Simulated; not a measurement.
Simulated. Plane-wave DFT: an element X is put into a periodic supercell of the crystal below and the atoms relax. X is one of the candidates, and is told by the neutral defect's formation energy over the elements (uncorrected), its moments where the run had spin, and its relaxed neighbours, eight at most.

```
cell
1.0
    -1.8844    1.8844    4.7792
     1.8844   -1.8844    4.7792
     1.8844    1.8844   -4.7792
Ti O
2 4
Direct
  0.0000 0.0000 0.0000
  0.7500 0.2500 0.5000
  0.9574 0.4574 0.5000
  0.2074 0.2074 0.0000
  0.5426 0.0426 0.5000
  0.7926 0.7926 0.0000
```

| quantity | value |
| --- | --- |
| host atoms in supercell | 30 |
| functional | PBEsol |
| wave cutoff | 420 eV |
| k mesh | 2, 2, 2 |
| k shift | 0.5, 0.5, 0.5 mesh steps |
| gaussian smearing | 0.02 eV |
| start displacement | 0 angstrom |
| electrons started on | no chosen atoms |
| candidate elements | C, Cl, Sr, Zr, Ba, Hf |
| found formation energy | -0.594 eV |
| found largest move from host sites | 0.118 angstrom |

```csv
supercell vector,supercell times a (host cell vectors),supercell times b (host cell vectors),supercell times c (host cell vectors)
A,0,-2,-1
B,-1,0,-2
C,2,1,2
```

```json
{"change element": "X", "change kind": "on Ti", "change place a (host cell vectors)": "1", "change place b (host cell vectors)": "0", "change place c (host cell vectors)": "0"}
```

```tsv
found neighbour element	found neighbour distance (angstrom)
O	2.017
O	2.017
O	2.017
O	2.017
O	2.101
O	2.101
```

Question: Which element is X?

Answer: Zr.

Caveats: the atoms kept the symmetry of the start, so a distorted state could lie lower; the supercell is small.

Timing: 4 timed runs behind this (inputs of 6 to 30 atoms) needed 2.5 to 28 s of wall time each, on 8 threads of Arm Neoverse V2. Among them: PBEsol single point (30 atoms), 2.5 s; PBEsol cell relaxation (6 atoms), 8.8 s; PBEsol relaxation (30 atoms), 28 s. Launch command: `dft run input.yaml --threads 8 --pin off --max-ram 16384MiB --backend cpu --events-out ev --progress --plain --runs-dir out`. Each time covers all that its run computed. The machines were shared, and the program was a development build.
